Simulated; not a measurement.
**Bi2Pd: experiment and calculation**

**The experiment to reproduce.**

“Low-temperature thermal expansion of the topological material candidates \beta-PtBi2 and \beta-Bi2Pd”, 2022, arxiv:2204.02327 reports, for a bulk crystal of Bi2Pd: lattice constant a 3.369 ± 0.006 Å.

“Chemical doping and high pressure studies of layered beta-PdBi2 single crystals”, 2015, arxiv:1506.05824 reports, for a bulk crystal of Bi2Pd at 300 K: lattice constant c 12.963 ± 0.003 Å.

The results are compared with them further down.

Level of theory: DFT PBEsol, scalar-relativistic, plane waves, PAW.

Plane waves to 420 eV, a k mesh through Γ of 18×18×18 on the computed 3-atom cell and Gaussian smearing (0.10 eV); no spin polarisation.

Relaxed structure, symmetry kept:

```xyz
3
Lattice="-1.6799 1.6799 6.3999 1.6799 -1.6799 6.3999 1.6799 1.6799 -6.3999" Properties=species:S:1:pos:R:3 pbc="T T T"
Bi    0.0000    0.0000    4.6467
Bi    0.0000    0.0000    8.1531
Pd    0.0000    0.0000    0.0000
```

| Quantity | Value |
| --- | --- |
| Space group | I4/mmm (No. 139) |
| Volume per atom | 24.08 Å³ |
| Formation energy from the elements' standard states (uncorrected) | -0.237 eV/atom |
| Kohn–Sham band gap | none (metal) |
| Density of states at the Fermi level | 1.27 states/eV per cell |
| Löwdin character within 0.5 eV of the Fermi level | Bi 6p 73 %, Pd 4d 18 %, unprojected 5 % |
| Bulk modulus | 63 GPa |
| Its pressure derivative | 8.5 |
| Bader charges (e) | Bi (2 in the cell) 0.25, Pd (1 in the cell) -0.49 |

Spin-orbit coupling is left out, which matters for the bands of heavy elements.

A measured lattice constant a of Bi2Pd is 3.369 Å (the paper above); the calculated 3.360 Å misses it by -0.3 %. Against the measured lattice constant c of Bi2Pd, 12.963 Å (300 K; the paper above), the calculated 12.800 Å is off by -1.3 %. 2 values of this kind are on record (12.963 to 12.98 Å); this one was drawn at random, those with a stated uncertainty first. The calculation is for 0 K without zero-point motion.

Timing: 8 of the runs behind this took 1.6 s to 8 min of wall time each (median 3.9 min), on 1 to 4 threads of various Arm Neoverse and Intel Xeon processors (where recorded). Of these: PBEsol cell relaxation, 4 min on one thread; PBEsol fixed-volume relaxation (4 runs), 3.7 to 4.7 min each on one thread; PBEsol single point, 8 min on one thread. Launch command of the longest: `dft run input.yaml --threads 1 --pin off --max-ram 2560MiB --backend cpu --events-out ev --progress --plain --runs-dir out`. Each time covers all that its run computed. Some hosts were shared with other jobs. The program was a development build.
